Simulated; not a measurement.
# ZrO2 (P4_2/nmc): settings compared

One crystal, ZrO2, is run at these levels: r2SCAN, SVWN5; tasks: relaxation of cell and atoms.

All numbers are computed with an electronic-structure code; they aren't measurements. Logs are shortened: lines on timing, memory, paths and dates and some standing lists are left out, and cuts for length are marked.

## (1) Starting point

It takes space group P4_2/nmc (No. 137, tetragonal). Conventional cell: a = 3.596 Å, b = 3.596 Å, c = 5.177 Å, α = 90.00°, β = 90.00°, γ = 90.00°. Around Zr (site symmetry -4m2) lie 8 O at 2.08 to 2.37 Å. Around O (site symmetry 2mm) lie 4 Zr at 2.08 to 2.37 Å.

## (2) Relaxation of cell and atoms, r2SCAN

Contents of input.yaml:

```yaml
crystal:
  lattice:
    - [3.5961, 0.0, 0.0]
    - [0.0, 3.5961, 0.0]
    - [0.0, 0.0, 5.177]
  atoms:
    - { symbol: Zr, position: [0.5, 0.5, 0.5] }
    - { symbol: Zr, position: [0.0, 0.0, 0.0] }
    - { symbol: O, position: [0.5, 0.0, 0.797] }
    - { symbol: O, position: [0.5, 0.0, 0.297] }
    - { symbol: O, position: [0.0, 0.5, 0.703] }
    - { symbol: O, position: [0.0, 0.5, 0.203] }
hamiltonian:
  xc: r2scan
  pseudopotentials: { kind: paw }
kpoints:
  mp_grid: { grid: [7, 7, 5] }
scf:
  occupations: { method: fermi_dirac, width: 0.05 }
output:
  forces: true
  stress: true
relax:
  f_tol: 0.01
  max_steps: 40
  cell: { stress_tol: 0.05 }
```

Potentials or basis: built-in PAW.

On the command line:

```sh
$ dft run input.yaml --threads 2 --pin off --max-ram 5120MiB --backend cpu --events-out ev --progress --plain --runs-dir out
```

The log of the run:

```text
Warning: RAYON_NUM_THREADS=2 ignored (pool sized by the plan → 2); use --threads N
Engine: dft, x86_64-unknown-linux-gnu
Pseudopotentials: kind: paw
Pseudopotential: Zr, paw, valence charge 12, recommended cutoff 500 eV (meta_gga), Zr.paw
Pseudopotential: O, paw, valence charge 6, recommended cutoff 500 eV (meta_gga), O.paw
Functional definition: r2SCAN
  parameter k0 = 0.174
  parameter k1 = 0.065
  parameter a1 = 4.9479
  exchange = r2scan_x(k0 = k0, k1 = k1, a1 = a1)
  correlation = r2scan_c
Crystal: 6 atoms, lattice volume = 66.949 Å³
Basis set: ecut = 500 eV, 1715 PW (Γ), exchange–correlation on 108×108×160 points (64 copies of the dense FFT grid, shifted against one another)
Bands: 30, of which v1, the nominal top of the filled ones, is band 24 counted from 1 (23 counted from 0)
Symmetry: 16 space group operations
Space group: P42/nmc (ITA 137), of the structure as read, at distance tolerance 4.1e-5 Å
k-points: 30 of 245
Non-local potential: Zr, projectors of the file, l = 0: 3, l = 1: 2, l = 2: 2, l = 3: 2
Non-local potential: O, projectors of the file, l = 0: 2, l = 1: 2, l = 2: 1
PAW form: soft (Blöchl's): semilocal exchange-correlation on the pseudo side does not see the compensation charge
PAW frozen core: Zr, regenerated for the run's functional (the file was generated under x = pbe(κ = 0.804, μ = 0.2195149727645171), c = pbe(β = 0.06672455060314922))
PAW frozen core: O, regenerated for the run's functional (the file was generated under x = pbe(κ = 0.804, μ = 0.2195149727645171), c = pbe(β = 0.06672455060314922))
PAW one-centre angular grid: Zr, 590 points (default); XC on 160 Gauss nodes
PAW one-centre angular grid: O, 302 points (default); XC on 160 Gauss nodes
Initial density: superposition of atomic densities (neutral atoms: chi_scale 0, normalization atom), corrected by the library's trained network
Initial wavefunctions: pseudopotential atomic-orbital guess
Functional: x = r2scan, c = r2scan; τ floored in thin density (d = 2e-4 eV/Å³)
SCF iter   1: F=—  HF=-10676.158775 eV  |F-HF|=—  |Δ(HF+E_count)|=         —  Δρ=1.52e-2  dr2=1.83e-1  dr2_τ=3.87e-1  ethr=1.77e-3  ⟨swp⟩=5.7  Hψ=3711  notcnv=0
preconditioner: auto → Resta (q_TF=auto, 2.581 Å⁻¹)  ε∞=3.8  [insulator: Δε(μ)=4.868 eV  Ē_g=17.878 eV  σ=0.050 eV  W_gap=1.00  n_scr=20 (ndim 8)  ℏωp=30.1 eV  f_vac=0.019  D(μ)=0.00/eV (n_scr^D=0)  ε∞_Penn≈3.8]
SCF iter   2: F=—  HF=-10676.286747 eV  |F-HF|=—  |Δ(HF+E_count)|=   1.28e-1  Δρ=6.62e-3  dr2=1.27e-2  dr2_τ=6.53e-3  ethr=3.82e-4  ⟨swp⟩=2.0  Hψ=1722  notcnv=0  defer=60
SCF iter   3: F=—  HF=-10676.286434 eV  |F-HF|=—  |Δ(HF+E_count)|=   3.13e-4  Δρ=2.77e-3  dr2=2.37e-3  dr2_τ=3.51e-4  ethr=2.66e-5  ⟨swp⟩=2.1  Hψ=1638  notcnv=0  defer=30
automatic band count: iteration 3 solves 29 bands in place of 30: the levels show a gap, and the empty bands left out lie too high to hold charge; the band table lists the bands solved (type scf.n_extra_bands for more)
SCF iter   4: F=—  HF=-10676.286492 eV  |F-HF|=—  |Δ(HF+E_count)|=   5.78e-5  Δρ=3.93e-4  dr2=4.25e-5  dr2_τ=1.09e-5  ethr=4.93e-6  ⟨swp⟩=2.0  Hψ=1437  notcnv=0  defer=30
SCF iter   5: F=—  HF=-10676.286520 eV  |F-HF|=—  |Δ(HF+E_count)|=   2.85e-5  Δρ=8.69e-5  dr2=4.35e-6  dr2_τ=3.91e-7  ethr=8.86e-8  ⟨swp⟩=2.0  Hψ=1559  notcnv=0  defer=30
SCF iter   6: F=—  HF=-10676.286520 eV  |F-HF|=—  |Δ(HF+E_count)|=   1.56e-7  Δρ=2.72e-5  dr2=5.15e-7  dr2_τ=3.82e-8  ethr=9.07e-9  ⟨swp⟩=2.0  Hψ=1320  notcnv=0  defer=30
SCF iter   7: F=-10676.286520 eV  HF=-10676.286520 eV  |F-HF|=1.06e-8  |Δ(HF+E_count)|=   9.43e-8  Δρ=4.93e-6  dr2=1.75e-8  dr2_τ=4.14e-10  ethr=2.08e-10  ⟨swp⟩=4.9  Hψ=2953  notcnv=0
SCF 1 converged in 7 iterations: F = -10676.286520 eV  dr2 = 1.75e-8
relax step   1: F+E_penalty+E_count = -10676.28651994 eV  Δ(F+E_penalty+E_count) = +0.000e0 eV  max|allowed force component| = 6.420e-2 eV/Å  Δτ_max = 0.0000 Å  P = +1.474 GPa  Ω = 66.949 Å³  (7 SCF iters, dr2 threshold 1.00e-7 eV, accepted)
Crystal: 6 atoms, lattice volume = 67.597 Å³
Basis set: ecut = 500 eV, 1723 PW (Γ), exchange–correlation on 108×108×160 points (64 copies of the dense FFT grid, shifted against one another)
Initial density: handed on by an earlier stage of this run
Initial wavefunctions: those handed on with the density
iter 1 solved again at ethr=3.74e-6 eV; its pass at ethr=3.10e-3 eV (dr2=1.79e-3 eV) is discarded
SCF iter   1: F=—  HF=-10676.284831 eV  |F-HF|=—  |Δ(HF+E_count)|=         —  Δρ=1.83e-3  dr2=1.75e-3  dr2_τ=1.51e-2  ethr=3.74e-6  ⟨swp⟩=2.0  Hψ=4911  notcnv=0
automatic band count: iteration 1 solves 29 bands in place of 30: the levels show a gap, and the empty bands left out lie too high to hold charge; the band table lists the bands solved (type scf.n_extra_bands for more)
preconditioner: auto → Resta (q_TF=auto, 2.577 Å⁻¹)  ε∞=4.0  [insulator: Δε(μ)=4.569 eV  Ē_g=17.342 eV  σ=0.050 eV  W_gap=1.00  n_scr=20 (ndim 8)  ℏωp=30.0 eV  f_vac=0.022  D(μ)=0.00/eV (n_scr^D=0)  ε∞_Penn≈4.0]
[... 28 lines left out ...]
Crystal: 6 atoms, lattice volume = 67.811 Å³
Basis set: ecut = 500 eV, 1739 PW (Γ), exchange–correlation on 108×108×160 points (64 copies of the dense FFT grid, shifted against one another)
iter 1 solved again at ethr=2.67e-7 eV; its pass at ethr=3.10e-3 eV (dr2=1.28e-4 eV) is discarded
SCF iter   1: F=—  HF=-10676.294841 eV  |F-HF|=—  |Δ(HF+E_count)|=         —  Δρ=4.74e-4  dr2=1.07e-4  dr2_τ=1.02e-3  ethr=2.67e-7  ⟨swp⟩=2.9  Hψ=4815  notcnv=0
automatic band count: iteration 1 solves 29 bands in place of 30: the levels show a gap, and the empty bands left out lie too high to hold charge; the band table lists the bands solved (type scf.n_extra_bands for more)
preconditioner: auto → Resta (q_TF=auto, 2.576 Å⁻¹)  ε∞=4.0  [insulator: Δε(μ)=4.608 eV  Ē_g=17.384 eV  σ=0.050 eV  W_gap=1.00  n_scr=20 (ndim 8)  ℏωp=29.9 eV  f_vac=0.020  D(μ)=0.00/eV (n_scr^D=0)  ε∞_Penn≈4.0]
SCF iter   2: F=—  HF=-10676.295189 eV  |F-HF|=—  |Δ(HF+E_count)|=   3.48e-4  Δρ=2.04e-4  dr2=2.04e-5  dr2_τ=2.71e-6  ethr=2.24e-7  ⟨swp⟩=2.0  Hψ=1499  notcnv=0
SCF iter   3: F=—  HF=-10676.295189 eV  |F-HF|=—  |Δ(HF+E_count)|=   5.67e-7  Δρ=7.72e-5  dr2=3.65e-6  dr2_τ=3.53e-7  ethr=4.25e-8  ⟨swp⟩=2.0  Hψ=1275  notcnv=0
SCF iter   4: F=-10676.295190 eV  HF=-10676.295190 eV  |F-HF|=3.82e-8  |Δ(HF+E_count)|=   4.33e-7  Δρ=1.37e-5  dr2=1.05e-7  dr2_τ=9.04e-9  ethr=1.25e-9  ⟨swp⟩=2.8  Hψ=3488  notcnv=0
SCF 5 converged in 4 iterations: F = -10676.295190 eV  dr2 = 1.05e-7
relax step   5: F+E_penalty+E_count = -10676.29518954 eV  Δ(F+E_penalty+E_count) = -4.505e-4 eV  max|allowed force component| = 3.979e-4 eV/Å  Δτ_max = 0.0019 Å  P = -0.009 GPa  Ω = 67.811 Å³  energy of the carried Pulay correction = -6.996e-4 eV  (4 SCF iters, dr2 threshold 6.00e-7 eV, accepted)
Initial wavefunctions: pseudopotential atomic-orbital guess (no wavefunctions were taken with the density)
iter 1 solved again at ethr=6.69e-9 eV; its pass at ethr=3.10e-3 eV (dr2=3.21e-6 eV) is discarded
SCF iter   1: F=—  HF=-10676.295824 eV  |F-HF|=—  |Δ(HF+E_count)|=         —  Δρ=1.40e-4  dr2=4.82e-7  dr2_τ=1.36e-6  ethr=6.69e-9  ⟨swp⟩=3.8  Hψ=6559  notcnv=0
preconditioner: auto → Resta (q_TF=auto, 2.576 Å⁻¹)  ε∞=3.9  [insulator: Δε(μ)=4.610 eV  Ē_g=17.677 eV  σ=0.050 eV  W_gap=1.00  n_scr=20 (ndim 8)  ℏωp=29.9 eV  f_vac=0.019  D(μ)=0.00/eV (n_scr^D=0)  ε∞_Penn≈3.9]
SCF iter   2: F=—  HF=-10676.295859 eV  |F-HF|=—  |Δ(HF+E_count)|=   3.44e-5  Δρ=7.12e-5  dr2=1.52e-7  dr2_τ=1.77e-6  ethr=1.01e-9  ⟨swp⟩=2.2  Hψ=1331  notcnv=0
SCF iter   3: F=—  HF=-10676.295867 eV  |F-HF|=—  |Δ(HF+E_count)|=   8.27e-6  Δρ=6.20e-6  dr2=2.25e-8  dr2_τ=4.92e-9  ethr=3.17e-10  ⟨swp⟩=2.0  Hψ=1368  notcnv=0
SCF iter   4: F=—  HF=-10676.295867 eV  |F-HF|=—  |Δ(HF+E_count)|=   1.35e-8  Δρ=2.91e-6  dr2=1.98e-9  dr2_τ=2.66e-9  ethr=4.69e-11  ⟨swp⟩=2.0  Hψ=1315  notcnv=0
SCF iter   5: F=—  HF=-10676.295867 eV  |F-HF|=—  |Δ(HF+E_count)|=   1.00e-8  Δρ=6.46e-7  dr2=2.11e-10  dr2_τ=8.67e-11  ethr=4.13e-12  ⟨swp⟩=2.0  Hψ=1338  notcnv=0
SCF iter   6: F=-10676.295867 eV  HF=-10676.295867 eV  |F-HF|=1.82e-12  |Δ(HF+E_count)|=  5.46e-12  Δρ=1.98e-7  dr2=1.55e-11  dr2_τ=4.95e-12  ethr=1.00e-12  ⟨swp⟩=4.0  Hψ=2927  notcnv=0
SCF 6 converged in 6 iterations: F = -10676.295867 eV  dr2 = 1.55e-11
relax step   6: F+E_penalty+E_count = -10676.29586689 eV  Δ(F+E_penalty+E_count) = -6.773e-4 eV  max|allowed force component| = 4.557e-4 eV/Å  Δτ_max = 0.0000 Å  P = -0.017 GPa  Ω = 67.811 Å³  stress off target by 1.97e-2 GPa  SCF on the basis re-selected at this cell (its energy is not comparable with the rows above)  (6 SCF iters)
basis re-selected at this cell: Δ(F+E_penalty+E_count) = -6.773e-4 eV, ΔP = -0.008 GPa vs the last step (what re-selecting the basis moved, of the pressure what is left beyond the Pulay correction that the steps carried, after the strain that the cell walked since its last selection, with what the two solves' SCF thresholds leave and, on support functions, any second-order correction that the steps lacked; it is no measure of the basis error at this ecutwfc). This SCF's stress stands 1.97e-2 GPa from its target on what of the cell is left free (relax.cell.stress_tol is 5.00e-2 GPa) and its largest allowed force component is 4.56e-4 eV/Å (relax.f_tol is 1.00e-2 eV/Å): within both
SCF converged after 6 iterations
Free energy (F): -10676.295867 eV
Harris-Foulkes:  -10676.295867 eV  (|F-HF|=1.82e-12)
Internal energy: -10676.295867 eV  (E = F + TS)
E sigma→0 (E₀):  -10676.295867 eV
Fermi energy:    13.112419 eV
--- Per-component energies (eV) ---
  E_band       = -186.101102
  E_kinetic    = 1378.124112
  E_local      = -2353.553554  (includes V_loc(G=0)·N_el)
  E_nonlocal   = 339.298163
  E_hartree    = 778.159501
  E_xc         = -610.932046
  E_vxc        = -852.415967  (∫ρ·V_xc dr)
  E_paw        = -6579.200554  (= ΣΔE_a)
  E_vpaw       = -305.696283  (= ΣTr[D̂ρ^β])
  E_aug_tail   = 0.004123  (compensation charges beyond the density's cutoff)
  E_vtau       = 51.819332  (kinetic-family band-sum trace: ∫τ·v_τ [+ j·A + Jᵃ·Aᵃ] dr)
  E_ewald      = -3627.738364
  E_core_change = -0.457247  (= ΣΔE_core)
  E_smearing   = -0.000000  (= −TS)
  E_closure    = -0.000000  (closes the sum)
  Σ components = -10676.295867   (vs F -10676.295867, Δ=0.00e0)
--- Forces (eV/Å), atoms counted from 1 ---
  atom   1  Zr     0.00000000     0.00000000    -0.00000000
  atom   2  Zr     0.00000000     0.00000000     0.00000000
  atom   3  O      0.00000000     0.00000000    -0.00045569
  atom   4  O      0.00000000     0.00000000    -0.00045569
  atom   5  O      0.00000000     0.00000000     0.00045569
  atom   6  O      0.00000000     0.00000000     0.00045569
  max |Σ_I F_I| component: 0.00e0 eV/Å
--- Stress (GPa, compression-positive) ---
       -0.019679       0.000000       0.000000
        0.000000      -0.019679       0.000000
        0.000000       0.000000      -0.010357
  P = ⅓ Tr σ = -0.0166 GPa (-0.166 kbar)
--- Relaxed structure (5 steps of the walk, 5 accepted, 1 SCFs on fresh bases) ---
  F+E_penalty+E_count = -10676.29586689 eV   max|allowed force component| = 4.557e-4 eV/Å   (the final SCF, on the basis selected at the relaxed cell)
  cell:  # Å, volume = 67.8111 Å³
    - [3.6014492127674003, -8.528284667293527e-35, 0.0]
    - [-8.528284667293527e-35, 3.6014492127674003, 0.0]
    - [0.0, 0.0, 5.228130440425596]
  atoms:
    - { symbol: Zr, position: [0.5, 0.5, 0.49999999999999994] }
    - { symbol: Zr, position: [1.3641805726847642e-36, 1.8305298419412172e-37, -1.3961781887650562e-20] }
    - { symbol: O, position: [0.5, -1.569025578806766e-37, 0.8032341552681861] }
    - { symbol: O, position: [0.5, 1.0460170525378262e-37, 0.3032341552681861] }
    - { symbol: O, position: [-3.617475640026696e-37, 0.5, 0.6967658447318138] }
    - { symbol: O, position: [-1.1985612060329412e-36, 0.5, 0.19676584473181388] }
```

It took 16 s on 2 threads of AMD EPYC 7B13 (Zen 3), shared host; peak memory 0.62 GiB.

Results:

```yaml
Free_energy: -10676.2959 eV
Relaxed_volume: 11.30 Å³/atom
Relaxed_cell: a = 3.601 Å, b = 3.601 Å, c = 5.228 Å, α = 90.00°, β = 90.00°, γ = 90.00°
Space_group_after_relaxing_to_0.05_Å: P4_2/nmc (No. 137)
Energy_gained_by_relaxing: 1.6 meV/atom
Ionic_steps: 6
Pressure_after_relaxing: 0.0 GPa
Band_gap_on_the_k_mesh: 4.61 eV
```

The path:
```tsv
step	energy change (eV)	largest force (eV/Å)	volume (Å³)
1	0.0000	0.0642	66.95
2	-0.0038	0.1056	67.60
3	-0.0060	0.0771	67.68
4	-0.0082	0.0026	67.63
5	-0.0087	0.0004	67.81
6	-0.0093	0.0005	67.81
```

Final structure:
```
Zr O
1.0
     3.60145    0.00000    0.00000
     0.00000    3.60145    0.00000
     0.00000    0.00000    5.22813
Zr O
2 4
Direct
  0.50000 0.50000 0.50000
  0.00000 0.00000 0.00000
  0.50000 0.00000 0.80323
  0.50000 0.00000 0.30323
  0.00000 0.50000 0.69677
  0.00000 0.50000 0.19677
```

Caveat: odd divisions of the mesh miss points on the zone boundary, where band edges often lie, so the gap on the mesh can be too wide; the plane-wave basis is chosen anew once the cell has moved, so the energies of steps on either side of that aren't comparable; the PAW data sets come from PBE, with cores solved anew for the run's functional, which leaves a small shift of forces and pressure. Zero-point motion and thermal expansion aren't in these numbers.

(Part 1 of 2 ends here.)
